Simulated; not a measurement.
Ca2HN, one structure, two calculations

Cell: a Materials Project structure (computed, not necessarily an observed phase), taken as it stands.

Space group Fd-3m:1 (No. 227); a = 10.0882 Å.

| site | Wyckoff | site symmetry | x | y | z |
| --- | --- | --- | --- | --- | --- |
| Ca | 32e | .3m | 0.6130 | 0.8870 | 0.1130 |
| H | 16c | .-3m | 0.6250 | 0.6250 | 0.1250 |
| N | 16d | .-3m | 0.1250 | 0.1250 | 0.6250 |

One atom of each set is listed; the run and its k-mesh use a cell of 16 atoms with edges of 7.13, 7.13, 7.13 Å.

First run. All values are calculated (DFT, PBE, plane waves and PAW, scalar-relativistic, 420 eV cutoff, Γ-centred 5×5×5 k-points, Fermi–Dirac smearing 0.05 eV), not measured.

| site | V_zz (10²¹ V/m²) | η |
| --- | --- | --- |
| Ca | 2.78 | 0.00 |
| N | -0.98 | 0.00 |

Second run. The same atoms and settings, except that the functional is r2SCAN and the cutoff is 500 eV.

Question: What does the second run give?

Answer: 

| site | V_zz | η | change of V_zz |
| --- | --- | --- | --- |
| Ca | 2.82 | 0.00 | +0.04 |
| N | -1.12 | 0.00 | -0.14 |

The largest change of V_zz is on N, from -0.98 to -1.12. In per cent, |V_zz| changes by +1 on Ca, +15 on N (all sites that start above 0.5). Sites with |V_zz| of 0.02 or less aren't listed.

Timing: of two timed runs behind this (inputs of 16 atoms), the shorter needed 15 s of wall time and the longer 34 s, on one thread of Arm Neoverse V1. Launch command: `dft run input.yaml --threads 1 --pin off --max-ram 2560MiB --backend cpu --events-out ev --progress --plain --runs-dir out`. The hosts were shared with other jobs. The program was a development build.
